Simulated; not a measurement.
# Al2Ru: straining the crystal, a shear that moves c along a

An exercise on one series of results from a longer session: the logs are not shown, and one member is left open.

Computed with an electronic-structure code (DFT PBE, scalar-relativistic, plane waves, PAW, unless a step's input says otherwise).

2 further runs of the same task are left out: 2 set aside as unsound or not needed.

### Starting point

It takes space group I4/mmm (No. 139, tetragonal). The conventional cell has a = 3.150 Å, b = 3.150 Å, c = 8.474 Å, α = 90.00°, β = 90.00°, γ = 90.00°. Al (site symmetry 4mm) has 5 Ru at 2.60 to 2.89 Å and 5 Al at 2.70 to 2.71 Å as nearest neighbours. Ru (site symmetry 4/mmm) is surrounded by 10 Al at 2.60 to 2.89 Å.

Coordinates:

```xyz
6
Lattice="3.1497 0.0000 0.0000 0.0000 3.1497 0.0000 0.0000 0.0000 8.4745" Properties=species:S:1:pos:R:3 pbc="T T T"
Al    1.5749    1.5749    1.3505
Al    0.0000    0.0000    2.8868
Al    0.0000    0.0000    5.5877
Al    1.5749    1.5749    7.1240
Ru    0.0000    0.0000    0.0000
Ru    1.5749    1.5749    4.2372
```

It goes back to an entry of the Materials Project, which need not be the stable form.

The unstrained cell was computed beforehand with the same settings: E(σ→0) = -13911.3589 eV for 6 atoms, gap none (metal).

The first run:

input.yaml

```yaml
crystal:
  lattice:
    - [3.149713419, 0.0, 0.0]
    - [0.0, 3.149713419, 0.0]
    - [0.0847447297, 0.0, 8.4744729714]
  atoms:
    - { symbol: Al, position: [0.5, 0.5, 0.1593576067] }
    - { symbol: Al, position: [0.0, 0.0, 0.3406423933] }
    - { symbol: Al, position: [0.0, 0.0, 0.6593576067] }
    - { symbol: Al, position: [0.5, 0.5, 0.8406423933] }
    - { symbol: Ru, position: [0.0, 0.0, 0.0] }
    - { symbol: Ru, position: [0.5, 0.5, 0.5] }
basis:
  ecutwfc: 420
kpoints:
  mp_grid: { grid: [12, 12, 4] }
hamiltonian:
  xc: pbe
scf:
  occupations: { method: gaussian, width: 0.1 }
output:
  forces: true
  stress: true
  eigenvalues: true
relax:
  adjacent_minimum: "off"
  f_tol: 0.008
  max_steps: 40
```

Run with:

```sh
$ dft run input.yaml --threads 1 --pin off --max-ram 1331MiB --backend cpu --events-out ev --progress --plain --runs-dir out
```

Among the steps run: The cell strained by +1.0 %; The cell strained by +2.0 %; The cell strained by +3.0 %; The cell strained by +4.0 %; The cell strained by +6.0 %.

One of the session's tables, all rows but one given; the rest of the session is left out.

It belongs to the step «Energy and stress against strain (a metal throughout)». Lengths are those of the vectors of the cell that was run; stresses in GPa:

| strain (%) | ΔE (meV/atom) |
| --- | --- |
| +0.0 | 0.0 |
| +1.0 | 0.7 |
| +2.0 | 2.9 |
| +3.0 | ? |
| +4.0 | 11.4 |
| +6.0 | 25.6 |

Estimate the missing values for strain (%) = +3.0.

Worked estimate for «ΔE (meV/atom)». A straight line through the neighbours (2.0, 2.9) and (4.0, 11.4) gives 2.9 + (11.4 − 2.9) × (3.0 − 2.0) / (4.0 − 2.0) = 7.2; a parabola fitted to 4 rows on both sides gives 6.4.

As computed: ΔE (meV/atom): 6.4. In «ΔE (meV/atom)» the line misses by +0.8 and the parabola by 0.0.

ΔE is over the unstrained cell. Stress in GPa, positive in compression, on the Cartesian axes of the input. 

Limits of these values: Warnings in the runs' records: stress scf threshold loose.

Wall-clock times: PBE single point (6 atoms), 4.2 s on one thread of Intel Xeon 6975P-C (Granite Rapids); PBE relaxation (5 runs, 6 atoms), 43 to 59 s each on one thread (processor not recorded); PBE cell relaxation (3 atoms), 65 s on one thread of Arm Neoverse V2. The times give a sense of scale, and aren't a controlled comparison. Some hosts were shared, so the times are rough. The program was a development build.
